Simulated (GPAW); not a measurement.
Crystal: ErAs.

```
Er As
1.0
     0.00000    2.86600    2.86600
     2.86600    0.00000    2.86600
     2.86600    2.86600    0.00000
Er As
1 1
Cartesian
  0.0000 0.0000 0.0000
  2.8660 2.8660 2.8660
```

```yaml
Program: GPAW 26.7.0
Task: single point
Functional: PBE
Potentials_or_basis: GPAW PAW data sets (gpaw-data 1.2.1)
Cutoff: 800 eV
Basis: pw
k_mesh: 8 × 8 × 8
Occupations: fermi-dirac, width 0.05 eV
Spin: collinear spin, ferromagnetic start
Starting_moments: "[3.0, 0.0] μB"
```

On this cell: pressure 3.9 GPa; largest force zero by symmetry; net moment 2.73 μB per cell; site moments Er +2.58; As +0.04 μB; band gap on the k mesh none (metal or under the smearing width).

The same run follows on a disturbed copy (atoms moved at random, drawn with an rms of 0.05 Å):

```
Er As
1.0
     0.00000    2.86600    2.86600
     2.86600    0.00000    2.86600
     2.86600    2.86600    0.00000
Er As
1 1
Cartesian
  -0.0061 -0.0307 -0.0314
  2.8518 2.8534 2.8901
```

Problem. What changes?

Solution. The energy (extrapolated to zero smearing) moves by +4.7 meV/atom; pressure 4.0 GPa; largest force 0.327 eV/Å; net moment 2.73 μB per cell; site moments Er +2.58; As +0.04 μB; band gap on the k mesh none (metal or under the smearing width).

Forces in eV/Å, atoms in the order of the input:
```
Er  -0.045  0.099  0.308
As   0.045 -0.099 -0.308
```

Stress tensor (GPa, compression positive):
```
 3.88  0.00  0.01
 0.00  3.90 -0.03
 0.01 -0.03  4.21
```

Caveats: one-centre terms of the f shell are cut off; the magnetic or orbital state may not be the lowest; spin-orbit coupling is left out, which moves the levels of the heavy elements; without U or exact exchange the f levels are misplaced, which can close gaps and shift moments and volumes.

Of two timed runs behind this (PBE single point; inputs of 2 atoms), the shorter took 2.2 min of wall time and the longer 19 min, on one thread of Arm Neoverse V1 or Arm Neoverse V2. The hosts were shared with other jobs, which can slow a run.
